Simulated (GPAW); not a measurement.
# TiSe2 (P-3m1) in GPAW: settings compared

One crystal, TiSe2, is run at these levels: M06-L, revPBE+D3; tasks: relaxation of cell and atoms.

The COD entry that gives the cell may itself be a prediction, so a difference from it is no test against experiment.

All numbers are computed with GPAW 26.7.0; they aren't measurements. Logs are shortened: lines on timing, memory, paths and dates and some standing lists are left out, and cuts for length are marked. The log counts tension as positive stress, the text compression.

## Step 1: The crystal as given

Symmetry: P-3m1, No. 164, trigonal system. The conventional cell has a = 3.536 Å, b = 3.536 Å, c = 6.004 Å, α = 90.00°, β = 90.00°, γ = 120.00°. Around Se (site symmetry 3m) lie 3 Ti at 2.55 Å. Ti (site symmetry -3m) has 6 Se at 2.55 Å as nearest neighbours.

## Step 2: Relaxation of cell and atoms, M06-L

run.py reads:

```python
from ase.filters import FrechetCellFilter
from ase.io import read, write
from ase.optimize import LBFGS
from gpaw import GPAW, PW

atoms = read('TiSe2.cif')

calc = GPAW(mode=PW(600),
            xc='M06-L',
            kpts={'size': (6, 6, 3), 'gamma': True},
            occupations={'name': 'fermi-dirac', 'width': 0.05},
            nbands=24,
            convergence={'density': 1e-06, 'energy': 1e-06, 'eigenstates': 1e-10},
            maxiter=150,
            txt='gpaw.txt')
atoms.calc = calc
opt = LBFGS(FrechetCellFilter(atoms), trajectory='relax.traj', logfile='-')
done = opt.run(fmax=0.05, steps=100)
calc.write('gs.gpw')
write('result.traj', atoms)
print('Converged:', done)
print('Cell:', atoms.cell.cellpar().round(4))
print('Volume:', round(atoms.get_volume(), 4))
print(atoms.get_scaled_positions().round(5))
```

TiSe2.cif reads:

```cif
data_TiSe2
_cell_length_a 3.53600000
_cell_length_b 3.53600000
_cell_length_c 6.00400000
_cell_angle_alpha 90.00000000
_cell_angle_beta 90.00000000
_cell_angle_gamma 120.00000000
_space_group_name_H-M_alt 'P1'
_space_group_name_Hall 'P 1'
_space_group_IT_number 1
loop_
_space_group_symop_operation_xyz
'x,y,z'
loop_
_atom_site_label
_atom_site_type_symbol
_atom_site_symmetry_multiplicity
_atom_site_Wyckoff_symbol
_atom_site_fract_x
_atom_site_fract_y
_atom_site_fract_z
_atom_site_occupancy
Se1 Se 1 a 0.6666666667 0.3333333333 0.7448000000 1
Se2 Se 1 a 0.3333333333 0.6666666667 0.2552000000 1
Ti1 Ti 1 a 0.0000000000 0.0000000000 0.0000000000 1
```

Potentials or basis: GPAW PAW data sets (gpaw-data 1.2.1), pw.

Command:

```sh
> OMP_NUM_THREADS=1 python run.py
```

gpaw.txt:

```text
__  _  _
 | _ |_)|_||  |
 |__||  | ||/\| - 26.7.0

Input parameters:
  mode=PW(ecut=600.0),
  convergence={'density': 1e-06, 'energy': 1e-06, 'eigenstates': 1e-10},
  kpts=MonkhorstPack(size=(6, 6, 3), gamma=True),
  maxiter=150,
  nbands=24,
  occupations=Occupations(name='fermi-dirac', width=0.05),
  xc=XC(name='M06-L')

Diagonalizing LCAO Hamiltonian
Converting LCAO to pw mode

            Se

         Se

       Ti

Atoms  # Å, Bohr magnetons
|   | symbol |         x |        y |        z |    initial magnetic moments |
|---|--------|-----------|----------|----------|-----------------------------|
| 0 |     Se |  1.768000 | 1.020755 | 4.471779 | ( 0.0000,  0.0000,  0.0000) |
| 1 |     Se | -0.000000 | 2.041511 | 1.532221 | ( 0.0000,  0.0000,  0.0000) |
| 2 |     Ti |  0.000000 | 0.000000 | 0.000000 | ( 0.0000,  0.0000,  0.0000) |

Unit cell  # Å
| periodic |         x |        y |        z |  lengths |     angles |
|----------|-----------|----------|----------|----------|------------|
|      yes |  3.536000 | 0.000000 | 0.000000 | 3.536000 |  90.000000 |
|      yes | -1.768000 | 3.062266 | 0.000000 | 3.536000 |  90.000000 |
|      yes |  0.000000 | 0.000000 | 6.004000 | 6.004000 | 120.000000 |

Number of symmetries: 12
Symmetry operations  # r_c * U_cc + t_c -> r_c
|    | kind |            matrix            |
|----|------|------------------------------|
|  0 |  σ   |  1, 1, 0,  0,-1, 0,  0, 0, 1 |
|  1 |  S6  |  1, 1, 0, -1, 0, 0,  0, 0,-1 |
|  2 |  E   |  1, 0, 0,  0, 1, 0,  0, 0, 1 |
|  3 |  C2  |  1, 0, 0, -1,-1, 0,  0, 0,-1 |
|  4 |  C2  |  0, 1, 0,  1, 0, 0,  0, 0,-1 |
|  5 |  C3  |  0, 1, 0, -1,-1, 0,  0, 0, 1 |
|  6 |  S6  |  0,-1, 0,  1, 1, 0,  0, 0,-1 |
|  7 |  σ   |  0,-1, 0, -1, 0, 0,  0, 0, 1 |
|  8 |  σ   | -1, 0, 0,  1, 1, 0,  0, 0, 1 |
[... 135 lines left out ...]
SCF iterations
|iter     | |      energy | eigst |  dens |
|---------|-|-------------|-------|-------|
|iter:   1| |  229.265557 | +3.86 |       |
|iter:   2| |-20504.629795 | +6.93 | -0.23 |
|iter:   3| |  107.729881 | +2.85 | -0.46 |
|iter:   4| |  -39.609551 | +1.03 | -0.67 |
|iter:   5| |  -36.114467 | -0.69 | -0.54 |
|iter:   6| |  -34.643128 | -1.45 | -0.79 |
|iter:   7| |  -34.957094 | -1.33 | -1.24 |
|iter:   8| |  -34.839033 | -2.35 | -1.22 |
|iter:   9| |  -34.790150 | -2.09 | -1.28 |
|iter:  10| |  -34.898647 | -2.14 | -1.61 |
|iter:  11| |  -34.934476 | -2.69 | -1.86 |
|iter:  12| |  -34.960967 | -2.73 | -2.13 |
|iter:  13| |  -34.963277 | -3.76 | -2.69 |
|iter:  14| |  -34.964648 | -3.81 | -2.94 |
|iter:  15| |  -34.964671 | -5.29 | -3.33 |
|iter:  16| |  -34.964723 | -5.16 | -3.87 |
|iter:  17| |  -34.964803 | -5.50 | -4.32 |
|iter:  18| |  -34.964695 | -5.81 | -4.58 |
|iter:  19| |  -34.964692 | -6.88 | -4.78 |
[... 50 lines left out ...]
Stress tensor  # eV/Ang^3
|         x |         y |         z |
|-----------|-----------|-----------|
| -0.002583 |  0.000000 |  0.000000 |
| -0.000000 | -0.002583 | -0.000000 |
|  0.000000 | -0.000000 | -0.022705 |

Forces  # eV/Ang
|       x |        y |        z |
|---------|----------|----------|
| 0.00000 | -0.00000 | -0.32591 |  # Se   0
| 0.00000 |  0.00000 |  0.32591 |  # Se   1
| 0.00000 |  0.00000 |  0.00000 |  # Ti   2

Interpolating wave functions to new cell
[... 7 lines left out ...]
Atoms  # Å, Bohr magnetons
|   | symbol |         x |        y |        z |    initial magnetic moments |
|---|--------|-----------|----------|----------|-----------------------------|
| 0 |     Se |  1.768471 | 1.021027 | 4.477602 | ( 0.0000,  0.0000,  0.0000) |
| 1 |     Se | -0.000000 | 2.042055 | 1.540482 | ( 0.0000,  0.0000,  0.0000) |
| 2 |     Ti |  0.000000 | 0.000000 | 0.000000 | ( 0.0000,  0.0000,  0.0000) |
[... 429 lines left out ...]
|iter:  62| |  -34.981545c| -8.01 | -5.14 |
|iter:  63| |  -34.981545c| -8.65 | -5.59 |
|iter:  64| |  -34.981545c| -9.51 | -6.04c|
|iter:  65| |  -34.981545c|-10.31c| -6.47c|
[... 65 lines left out ...]
       Ti

Atoms  # Å, Bohr magnetons
|   | symbol |         x |        y |         z |    initial magnetic moments |
|---|--------|-----------|----------|-----------|-----------------------------|
| 0 |     Se |  1.767546 | 1.020493 |  4.503616 | ( 0.0000,  0.0000,  0.0000) |
| 1 |     Se | -0.000000 | 2.040987 |  1.568010 | ( 0.0000,  0.0000,  0.0000) |
| 2 |     Ti |  0.000000 | 0.000000 | -0.000000 | ( 0.0000,  0.0000,  0.0000) |

Unit cell  # Å
| periodic |         x |        y |         z |  lengths |     angles |
|----------|-----------|----------|-----------|----------|------------|
|      yes |  3.535093 | 0.000000 |  0.000000 | 3.535093 |  90.000000 |
|      yes | -1.767546 | 3.061480 | -0.000000 | 3.535093 |  90.000000 |
|      yes | -0.000000 | 0.000000 |  6.071626 | 6.071626 | 120.000000 |

Number of symmetries: 12
Symmetry operations  # r_c * U_cc + t_c -> r_c
|    | kind |            matrix            |
|----|------|------------------------------|
|  0 |  σ   |  1, 1, 0,  0,-1, 0,  0, 0, 1 |
|  1 |  S6  |  1, 1, 0, -1, 0, 0,  0, 0,-1 |
|  2 |  E   |  1, 0, 0,  0, 1, 0,  0, 0, 1 |
|  3 |  C2  |  1, 0, 0, -1,-1, 0,  0, 0,-1 |
|  4 |  C2  |  0, 1, 0,  1, 0, 0,  0, 0,-1 |
|  5 |  C3  |  0, 1, 0, -1,-1, 0,  0, 0, 1 |
|  6 |  S6  |  0,-1, 0,  1, 1, 0,  0, 0,-1 |
|  7 |  σ   |  0,-1, 0, -1, 0, 0,  0, 0, 1 |
|  8 |  σ   | -1, 0, 0,  1, 1, 0,  0, 0, 1 |
[... 204 lines left out ...]
No gap
No difference between direct/indirect transitions

Stress tensor  # eV/Ang^3
|         x |        y |         z |
|-----------|----------|-----------|
|  0.005769 | 0.000000 |  0.000000 |
| -0.000000 | 0.005769 | -0.000000 |
|  0.000000 | 0.000000 | -0.003943 |

Forces  # eV/Ang
|        x |        y |        z |
|----------|----------|----------|
| -0.00000 |  0.00000 |  0.07203 |  # Se   0
|  0.00000 | -0.00000 | -0.07203 |  # Se   1
|  0.00000 |  0.00000 |  0.00000 |  # Ti   2
[... 9 lines left out ...]
Atoms  # Å, Bohr magnetons
|   | symbol |         x |        y |        z |    initial magnetic moments |
|---|--------|-----------|----------|----------|-----------------------------|
| 0 |     Se |  1.756114 | 1.013893 | 4.550949 | ( 0.0000,  0.0000,  0.0000) |
| 1 |     Se | -0.000000 | 2.027786 | 1.582905 | ( 0.0000,  0.0000,  0.0000) |
| 2 |     Ti |  0.000000 | 0.000000 | 0.000000 | ( 0.0000,  0.0000,  0.0000) |

Unit cell  # Å
| periodic |         x |         y |         z |  lengths |     angles |
|----------|-----------|-----------|-----------|----------|------------|
|      yes |  3.512228 | -0.000000 | -0.000000 | 3.512228 |  90.000000 |
|      yes | -1.756114 |  3.041678 |  0.000000 | 3.512228 |  90.000000 |
|      yes | -0.000000 |  0.000000 |  6.133854 | 6.133854 | 120.000000 |

Number of symmetries: 12
Symmetry operations  # r_c * U_cc + t_c -> r_c
|    | kind |            matrix            |
|----|------|------------------------------|
|  0 |  σ   |  1, 1, 0,  0,-1, 0,  0, 0, 1 |
|  1 |  S6  |  1, 1, 0, -1, 0, 0,  0, 0,-1 |
|  2 |  E   |  1, 0, 0,  0, 1, 0,  0, 0, 1 |
|  3 |  C2  |  1, 0, 0, -1,-1, 0,  0, 0,-1 |
|  4 |  C2  |  0, 1, 0,  1, 0, 0,  0, 0,-1 |
|  5 |  C3  |  0, 1, 0, -1,-1, 0,  0, 0, 1 |
|  6 |  S6  |  0,-1, 0,  1, 1, 0,  0, 0,-1 |
|  7 |  σ   |  0,-1, 0, -1, 0, 0,  0, 0, 1 |
|  8 |  σ   | -1, 0, 0,  1, 1, 0,  0, 0, 1 |
[... 135 lines left out ...]
SCF iterations
|iter     | |      energy | eigst |  dens |
|---------|-|-------------|-------|-------|
|iter:   1| | 3187.747985 | +4.50 |       |
|iter:   2| |  -48.636224 | +2.22 | -0.18 |
|iter:   3| | -456.731132 | +2.10 | -0.43 |
|iter:   4| |  -20.972996 | +0.69 | -0.58 |
|iter:   5| |-61271.445192 | +6.83 | -0.92 |
|iter:   6| | 3193.146814 | +3.78 | +0.04 |
|iter:   7| | 2563.050208 | +3.86 | -0.14 |
|iter:   8| | 3517.362565 | +2.82 | -0.13 |
|iter:   9| | 3543.198322 | +2.48 | -0.12 |
|iter:  10| | 3473.001900 | +2.11 | -0.12 |
|iter:  11| | 2277.914957 | +2.93 | -0.12 |
|iter:  12| |  305.967254 | +3.68 | -0.45 |
|iter:  13| |  340.579952 | +3.35 | -0.39 |
|iter:  14| |  391.159875 | +2.92 | -0.86 |
|iter:  15| |  412.788104 | +1.78 | -0.90 |
[... 98 lines left out ...]
Atoms  # Å, Bohr magnetons
|   | symbol |         x |        y |        z |    initial magnetic moments |
|---|--------|-----------|----------|----------|-----------------------------|
| 0 |     Se |  1.752377 | 1.011735 | 4.564979 | ( 0.0000,  0.0000,  0.0000) |
| 1 |     Se | -0.000000 | 2.023470 | 1.582913 | ( 0.0000,  0.0000,  0.0000) |
| 2 |     Ti | -0.000000 | 0.000000 | 0.000000 | ( 0.0000,  0.0000,  0.0000) |

Unit cell  # Å
| periodic |         x |        y |        z |  lengths |     angles |
|----------|-----------|----------|----------|----------|------------|
|      yes |  3.504753 | 0.000000 | 0.000000 | 3.504753 |  90.000000 |
|      yes | -1.752377 | 3.035205 | 0.000000 | 3.504753 |  90.000000 |
|      yes | -0.000000 | 0.000000 | 6.147892 | 6.147892 | 120.000000 |

Number of symmetries: 12
Symmetry operations  # r_c * U_cc + t_c -> r_c
|    | kind |            matrix            |
|----|------|------------------------------|
|  0 |  σ   |  1, 1, 0,  0,-1, 0,  0, 0, 1 |
|  1 |  S6  |  1, 1, 0, -1, 0, 0,  0, 0,-1 |
|  2 |  E   |  1, 0, 0,  0, 1, 0,  0, 0, 1 |
|  3 |  C2  |  1, 0, 0, -1,-1, 0,  0, 0,-1 |
|  4 |  C2  |  0, 1, 0,  1, 0, 0,  0, 0,-1 |
|  5 |  C3  |  0, 1, 0, -1,-1, 0,  0, 0, 1 |
|  6 |  S6  |  0,-1, 0,  1, 1, 0,  0, 0,-1 |
|  7 |  σ   |  0,-1, 0, -1, 0, 0,  0, 0, 1 |
|  8 |  σ   | -1, 0, 0,  1, 1, 0,  0, 0, 1 |
[... 237 lines left out ...]
Atoms  # Å, Bohr magnetons
|   | symbol |         x |        y |        z |    initial magnetic moments |
|---|--------|-----------|----------|----------|-----------------------------|
| 0 |     Se |  1.751131 | 1.011016 | 4.571815 | ( 0.0000,  0.0000,  0.0000) |
| 1 |     Se | -0.000000 | 2.022032 | 1.580642 | ( 0.0000,  0.0000,  0.0000) |
| 2 |     Ti | -0.000000 | 0.000000 | 0.000000 | ( 0.0000,  0.0000,  0.0000) |

Unit cell  # Å
| periodic |         x |        y |         z |  lengths |     angles |
|----------|-----------|----------|-----------|----------|------------|
|      yes |  3.502261 | 0.000000 |  0.000000 | 3.502261 |  90.000000 |
|      yes | -1.751131 | 3.033047 | -0.000000 | 3.502261 |  90.000000 |
|      yes | -0.000000 | 0.000000 |  6.152457 | 6.152457 | 120.000000 |

Number of symmetries: 12
Symmetry operations  # r_c * U_cc + t_c -> r_c
|    | kind |            matrix            |
|----|------|------------------------------|
|  0 |  σ   |  1, 1, 0,  0,-1, 0,  0, 0, 1 |
|  1 |  S6  |  1, 1, 0, -1, 0, 0,  0, 0,-1 |
|  2 |  E   |  1, 0, 0,  0, 1, 0,  0, 0, 1 |
|  3 |  C2  |  1, 0, 0, -1,-1, 0,  0, 0,-1 |
|  4 |  C2  |  0, 1, 0,  1, 0, 0,  0, 0,-1 |
|  5 |  C3  |  0, 1, 0, -1,-1, 0,  0, 0, 1 |
|  6 |  S6  |  0,-1, 0,  1, 1, 0,  0, 0,-1 |
|  7 |  σ   |  0,-1, 0, -1, 0, 0,  0, 0, 1 |
|  8 |  σ   | -1, 0, 0,  1, 1, 0,  0, 0, 1 |
[... 221 lines left out ...]
Forces  # eV/Ang
|        x |       y |        z |
|----------|---------|----------|
| -0.00000 | 0.00000 |  0.03758 |  # Se   0
| -0.00000 | 0.00000 | -0.03758 |  # Se   1
|  0.00000 | 0.00000 |  0.00000 |  # Ti   2

# Writing to gs.gpw (mode='')
```

It took 22 min on 1 thread of Arm Neoverse V1, shared host; peak memory 0.98 GiB.

What came out:

```
Free energy                            : -34.9913 eV
Relaxed volume                         : 21.78 Å³/atom
Relaxed cell                           : a = 3.502 Å, b = 3.502 Å, c = 6.152 Å, α = 90.00°, β = 90.00°, γ = 120.00°
Space group after relaxing (to 0.05 Å) : P-3m1 (No. 164)
Energy gained by relaxing              : 7.5 meV/atom
Ionic steps                            : 7
Pressure after relaxing                : 0.4 GPa
Largest force after relaxing           : 0.038 eV/Å
Band gap on the k mesh                 : none (metal or under the smearing width)
```

Forces on the atoms (eV/Å):
```
Se   0.000  0.000  0.038
Se   0.000  0.000 -0.038
Ti   0.000  0.000  0.000
```

Step by step:
| step | energy change (eV) | largest force (eV/Å) | pressure (GPa) | volume (Å³) |
| --- | --- | --- | --- | --- |
| 1 | 0.0000 | 0.3259 | 1.49 | 65.01 |
| 2 | -0.0069 | 0.2260 | 0.98 | 65.20 |
| 3 | -0.0169 | 0.0555 | -0.37 | 65.71 |
| 4 | -0.0176 | 0.0720 | -0.41 | 65.71 |
| 5 | -0.0218 | 0.1198 | -0.19 | 65.53 |
| 6 | -0.0220 | 0.0797 | 0.14 | 65.40 |
| 7 | -0.0224 | 0.0376 | 0.35 | 65.35 |

Final structure:
```yaml
crystal:
  lattice:
    - [3.50226, 0.00000, 0.00000]
    - [-1.75113, 3.03305, 0.00000]
    - [0.00000, 0.00000, 6.15246]
  atoms:
    - { symbol: Se, position: [0.66667, 0.33333, 0.74309] }
    - { symbol: Se, position: [0.33333, 0.66667, 0.25691] }
    - { symbol: Ti, position: [0.00000, 0.00000, 0.00000] }
```

Levels at points of the mesh, in eV from the Fermi level:
```tsv
k point	band 9	band 10	band 11	band 12	band 13	band 14	band 15	band 16
(0.00, 0.00, 0.00)	-2.16	-0.05	0.57	0.57	0.63	0.64	0.67	3.54
(0.50, 0.50, 0.00)	-2.82	-2.78	-2.24	-1.28	0.12	1.55	1.94	3.36
```

Caveat: the real-space grid changes only in steps as the cell moves; the PAW data sets were made with another functional, which shifts forces and pressure a little.

## Step 3: Relaxation of cell and atoms, revPBE+D3

run.py reads:

```python
from ase.calculators.mixing import SumCalculator
from ase.filters import FrechetCellFilter
from ase.io import read, write
from ase.optimize import FIRE
from dftd3.ase import DFTD3
from gpaw import GPAW, PW

atoms = read('TiSe2.xyz')

calc = GPAW(mode=PW(600),
            xc='revPBE',
            kpts={'size': (6, 6, 3), 'gamma': True},
            occupations={'name': 'fermi-dirac', 'width': 0.05},
            nbands=24,
            convergence={'density': 1e-05, 'energy': 1e-05},
            maxiter=150,
            txt='gpaw.txt')
atoms.calc = SumCalculator([calc, DFTD3(method='revpbe', damping='d3zero')])
opt = FIRE(FrechetCellFilter(atoms), trajectory='relax.traj', logfile='-')
done = opt.run(fmax=0.02, steps=60)
calc.write('gs.gpw')
write('result.traj', atoms)
print('Converged:', done)
print('Cell:', atoms.cell.cellpar().round(4))
print('Volume:', round(atoms.get_volume(), 4))
print(atoms.get_scaled_positions().round(5))
```

TiSe2.xyz reads:

```xyz
3
Lattice="3.5360000000 0.0000000000 0.0000000000 -1.7680000000 3.0622658278 0.0000000000 0.0000000000 0.0000000000 6.0040000000" Properties=species:S:1:pos:R:3 pbc="T T T"
Se     1.7680000002      1.0207552758      4.4717792000
Se    -0.0000000002      2.0415105520      1.5322208000
Ti     0.0000000000      0.0000000000      0.0000000000
```

Potentials or basis: the program's PAW data sets (release 1.2.1) made for this functional, pw.

Command:

```sh
> OMP_NUM_THREADS=1 python run.py
```

Run time: 1.7 min. Hardware: 1 thread of Arm Neoverse V1, shared host; peak memory 0.23 GiB.

Results (log left out):

```yaml
Free_energy: -17.4387 eV
Relaxed_volume: 21.89 Å³/atom
Relaxed_cell: a = 3.547 Å, b = 3.547 Å, c = 6.027 Å, α = 90.00°, β = 90.00°, γ = 120.00°
Space_group_after_relaxing_to_0.05_Å: P-3m1 (No. 164)
Energy_gained_by_relaxing: 2.2 meV/atom
Ionic_steps: 7
Pressure_after_relaxing: 0.1 GPa
Largest_force_after_relaxing: 0.019 eV/Å
Band_gap_on_the_k_mesh: none (metal or under the smearing width)
Dispersion_energy_per_atom: -0.474 eV
```

Forces in eV/Å, atoms in the order of the input:
```
Se   0.000  0.000  0.019
Se   0.000  0.000 -0.019
Ti   0.000  0.000  0.000
```

Stress tensor (GPa, compression positive):
```
0.12 0.00 0.00
0.00 0.12 0.00
0.00 0.00 0.01
```

Step by step:
```
step  energy change (eV)  largest force (eV/Å)  pressure (GPa)  volume (Å³)
   1              0.0000                0.2193            1.45        65.01
   2             -0.0022                0.1701            1.17        65.14
   3             -0.0050                0.0831            0.68        65.37
   4             -0.0065                0.0223            0.08        65.67
   5             -0.0065                0.0219            0.08        65.67
   6             -0.0065                0.0208            0.08        65.67
   7             -0.0065                0.0193            0.08        65.68
```

Final structure:
```cif
data_structure
_symmetry_space_group_name_H-M 'P 1'
_symmetry_Int_Tables_number 1
_cell_length_a 3.5472
_cell_length_b 3.5472
_cell_length_c 6.0272
_cell_angle_alpha 90.000
_cell_angle_beta 90.000
_cell_angle_gamma 120.000
_cell_volume 65.68
loop_
_atom_site_label
_atom_site_type_symbol
_atom_site_fract_x
_atom_site_fract_y
_atom_site_fract_z
_atom_site_occupancy
Se1 Se 0.66667 0.33333 0.74306 1
Se2 Se 0.33333 0.66667 0.25694 1
Ti1 Ti 0.00000 0.00000 0.00000 1
```

Levels at points of the mesh, in eV from the Fermi level:
| k point | band 9 | band 10 | band 11 | band 12 | band 13 | band 14 | band 15 | band 16 |
| --- | --- | --- | --- | --- | --- | --- | --- | --- |
| (0.00, 0.00, 0.00) | -2.27 | 0.15 | 0.44 | 0.44 | 0.47 | 0.47 | 0.64 | 3.22 |
| (0.50, 0.50, 0.00) | -2.73 | -2.70 | -2.26 | -1.39 | 0.09 | 1.35 | 1.73 | 3.14 |

Caveat: the real-space grid changes only in steps as the cell moves. Zero-point motion and thermal expansion aren't in these numbers.
